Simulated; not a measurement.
NaHg$_{2}$ under compression and expansion

```yaml
crystal:
  lattice:
    - [5.02900, 0.00000, 0.00000]
    - [-2.51450, 4.35524, 0.00000]
    - [0.00000, 0.00000, 3.23040]
  atoms:
    - { symbol: Na, position: [0.00000, 0.00000, 0.00000] }
    - { symbol: Hg, position: [0.33333, 0.66667, 0.50000] }
    - { symbol: Hg, position: [0.66667, 0.33333, 0.50000] }
```

The cell is COD entry 2310236, as deposited and not checked against the literature; nothing was relaxed.

Spin–orbit coupling is left out, though it moves levels of the heavy atoms by tenths of an eV or more.

Methods: DFT, PBE, all-electron LAPW, scalar-relativistic; DFT, PBE, PAW with the program's default frozen-core files, scalar-relativistic.

For LAPW: a Γ-centred 8×8×10 k mesh, Fermi–Dirac smearing of 0.05 eV, basis error target 1 meV/atom, no spin polarisation. PAW takes a cutoff of 420 eV at this cell. The runs share mesh, smearing and spin set-up. Plane-wave (PAW) pressures include the program's estimate of the Pulay term.

The cell above is scaled evenly, with fractional coordinates and shape held.

| V/V(cell) | V (Å³/atom) | P, LAPW (GPa) | P, PAW (GPa) | free energy over the lowest listed, PAW (meV/atom) |
| --- | --- | --- | --- | --- |
| 0.9500 | 22.405 | 5.02 | 5.02 | 43.2 |
| 0.9750 | 22.995 | ? | ? | ? |
| 1.0000 | 23.585 | 2.84 | 2.84 | 14.8 |
| 1.0250 | 24.174 | 2.00 | 2.00 | 6.0 |
| 1.0500 | 24.764 | 1.25 | 1.25 | 0.0 |

Problem. Fill in the row V/V(cell) = 0.9750.

Solution. P, LAPW (GPa) = 3.82, P, PAW (GPa) = 3.82, free energy over the lowest listed, PAW (meV/atom) = 27.0.

Cost: 10 timed runs behind this (inputs of 3 atoms) needed 12 s to 1.8 min of wall time each (median 57 s), on one thread of AMD EPYC (Zen 3), where recorded. Launch command of the longest: `dft run input.yaml --threads 1 --pin off --max-ram 4096MiB --backend cpu --events-out ev --progress --plain --runs-dir out`. Some hosts were shared, so the times are rough. The program was a development build.
